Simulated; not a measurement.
**Trial inputs on ZrS2**

All trials start from this input:

```yaml
crystal:
  lattice:
    - [3.6913825498, 0.0, 0.0]
    - [-1.8456912749, 3.1968310632, 0.0]
    - [0.0, 0.0, 6.04107701]
  atoms:
    - { symbol: Zr, position: [0.0, 0.0, 0.0] }
    - { symbol: S, position: [0.66666667, 0.33333333, 0.76209003] }
    - { symbol: S, position: [0.33333333, 0.66666667, 0.23790997] }
basis:
  ecutwfc: 420
kpoints:
  mp_grid: { grid: [6, 6, 4] }
hamiltonian:
  xc: pbe
scf:
  occupations: { method: gaussian, width: 0.1 }
output:
  forces: true
  stress: true
  eigenvalues: true
```

Command:

```bash
dft run input.yaml --threads 1 --pin off --max-ram 1331MiB --backend cpu --events-out ev --progress --plain --runs-dir out
```

The run converges in 7 SCF iterations on 24 irreducible k-points: pressure 0.53 GPa, largest force 0.038 eV/Å, gap on the sampled k-points 1.07 eV.

Settings here are deliberately varied, not converged. Each trial's input is given as a difference from the reference's; energies are extrapolated to zero smearing where there is one, and pressure is positive in compression.

Trial 1:

```diff
 kpoints:
+  band_path: { path: [VBM, CBM], npoints: 5 }
 scf:
+  convergence: { dr2_threshold: -1.0e-06 }
+  max_iter: 55
```

The program refuses the input:

```text
Error: invalid value for `scf.convergence.dr2_threshold`: must be finite and > 0; got -0.000001 eV
```

Next try, with these keys changed back:

```diff
 scf:
-  convergence: { dr2_threshold: -1.0e-06 }
```

The run converges in 7 SCF iterations on 24 irreducible k-points: the reference's energy to 0.01 meV per atom, pressure 0.53 GPa, largest force 0.038 eV/Å, gap on the sampled k-points 1.07 eV.

Trial 2:

```diff
-basis:
-  ecutwfc: 420
+basis: {}
 kpoints:
-  mp_grid: { grid: [6, 6, 4] }
+  mp_grid: { grid: [-2, 2, 2] }
 hamiltonian:
+  pseudopotentials: { kind: nc }
 scf:
+  max_iter: 91
 output:
+  populations: true
```

The program refuses the input:

```text
Error: YAML parse error: error: line 12 column 21: invalid u32
```

Trial 3:

```diff
 kpoints:
-  mp_grid: { grid: [6, 6, 4] }
+  mp_grid: { kspacing: 1.2 }
 hamiltonian:
-  xc: pbe
+  xc: lda
 scf:
+  mixing: { beta: 0.67, ndim: 20 }
+  max_iter: 30
+  convergence: { dr2_threshold: "1e-7 eV" }
```

The run converges in 7 SCF iterations on 2 irreducible k-points: pressure -2.97 GPa, largest force 0.718 eV/Å, gap on the sampled k-points 0.87 eV. It warns that the SCF threshold is loose for the stress.

Trial 4:

```diff
 kpoints:
-  mp_grid: { grid: [6, 6, 4] }
+  mp_grid: { grid: [3, 3, 1] }
 hamiltonian:
-  xc: pbe
+  xc: lda
 scf:
-  occupations: { method: gaussian, width: 0.1 }
+  occupations: { method: fermi_dirac, width: "600 K" }
```

The run converges in 6 SCF iterations on 3 irreducible k-points: pressure -4.80 GPa, largest force 0.433 eV/Å, gap on the sampled k-points 1.22 eV.

Trial 5:

```diff
 basis:
-  ecutwfc: 420
+  ecutwfc: "9 Ha"
 hamiltonian:
-  xc: pbe
+  xc: pw92
 scf:
-  occupations: { method: gaussian, width: 0.1 }
+  occupations: { method: fermi_dirac, width: "3000 K" }
+magnetization:
+  spin_polarized: true
+  initial_magnetization: 2.0
+  spin_locking: { lock_magnetization: hard }
```

The run converges in 10 SCF iterations on 24 irreducible k-points: pressure -1.69 GPa (unreliable at so low a cutoff), largest force 0.354 eV/Å (unreliable too), cell moment 2.00 μB. It warns that the cutoff lies under the recommended one, 420 eV for these potentials; that the SCF threshold is loose for the stress.

Trial 6:

```diff
 hamiltonian:
-  xc: pbe
+  xc: pbesol
+  dispersion: d3bj
 scf:
+  n_extra_bands: 20
```

The run converges in 7 SCF iterations on 24 irreducible k-points: pressure -4.59 GPa, largest force 0.145 eV/Å, gap on the sampled k-points 1.00 eV.